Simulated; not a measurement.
YAu: pressure against volume, fitted

```yaml
crystal:
  lattice:
    - [3.55900, 0.00000, 0.00000]
    - [0.00000, 3.55900, 0.00000]
    - [0.00000, 0.00000, 3.55900]
  atoms:
    - { symbol: Y, position: [0.50000, 0.50000, 0.50000] }
    - { symbol: Au, position: [0.00000, 0.00000, 0.00000] }
```

Atoms are numbered in the order listed.

The conventional cell has a = 3.559 Å, b = 3.559 Å, c = 3.559 Å, α = 90.00°, β = 90.00°, γ = 90.00°. Y (atom 1) has 8 Au at 3.08 Å as nearest neighbours. Around Au (atom 2) lie 8 Y at 3.08 Å.

The cell comes from COD entry 1510318, which wasn't checked; take it as a given geometry.

No spin–orbit coupling, which matters for the heavy atoms here.

Theory: DFT, LDA, all-electron LAPW, scalar-relativistic.

The runs use a Γ-centred 10×10×10 k mesh, Fermi–Dirac smearing of 0.05 eV, basis error target 1 meV/atom, no spin polarisation.

The cell is scaled evenly. Fractional coordinates are held (clamped ions).

| V (Å³/atom) | P (GPa) |
| --- | --- |
| 21.638 | 0.56 |
| 22.089 | -1.55 |
| 22.315 | -2.52 |
| 22.540 | -3.44 |
| 22.765 | -4.31 |
| 22.991 | -5.13 |
| 23.442 | -6.64 |
| 23.892 | -7.98 |

(1) Fit a third-order Birch–Murnaghan curve to the pressures.

(2) Predict the pressure at the withheld volume, 21.188 Å³/atom.

Results:

(1) P = (3B0/2)(y^(7/2) − y^(5/2))[1 + (3/4)(B0′ − 4)(y − 1)] with y = (V0/V)^(2/3) fits within 0.01 GPa for V0 = 21.753 Å³/atom, B0 = 104.8 GPa and B0′ = 4.46.

(2) There y = 1.0177, so the fit gives 2.93 GPa; the run gave 2.92 GPa.

Cost: 9 timed runs behind this (inputs of 2 atoms) needed 21 to 37 s of wall time each (median 22 s), on one thread of Arm Neoverse V2. Launch command: `dft run input.yaml --threads 1 --pin off --max-ram 3072MiB --backend cpu --events-out ev --progress --plain --runs-dir out`. The hosts were shared, and the program was a development build.
